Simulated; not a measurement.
The system is CuI.

```
CELL_PARAMETERS angstrom
4.31000 0.00000 0.00000
-2.15500 3.73257 0.00000
0.00000 0.00000 7.09000
ATOMIC_POSITIONS crystal
I 0.66667 0.33333 0.88500
I 0.33333 0.66667 0.38500
Cu 0.66667 0.33333 0.50000
Cu 0.33333 0.66667 0.00000
```

Measurements of this composition are mostly on another form, of space group No. 216.

Program: an electronic-structure code. Alike in all runs: task band structure; potentials or basis all-electron LAPW, scalar-relativistic; no spin polarisation; cell as given; k mesh 7 × 7 × 4; cutoff (eV) 263; smearing fermi-dirac 0.05 eV; basis error allowed 0.002 eV/atom.

Order these runs on this cell by their band gap on the k mesh, lowest first.
A. level LDA
B. level PBE
C. level r2SCAN

A (0.92 eV), B (1.10 eV), C (1.59 eV).

Caveats: spin-orbit coupling is left out, which moves the levels of the heavy elements.

Wall-clock times with 4 atoms in the input: LDA band structure, 54 s; PBE band structure, 56 s; r2SCAN band structure, 57 s. They ran on 2 threads of Arm Neoverse V1. Each time covers all that its run computed. The hosts were shared with other jobs. The program was a development build.
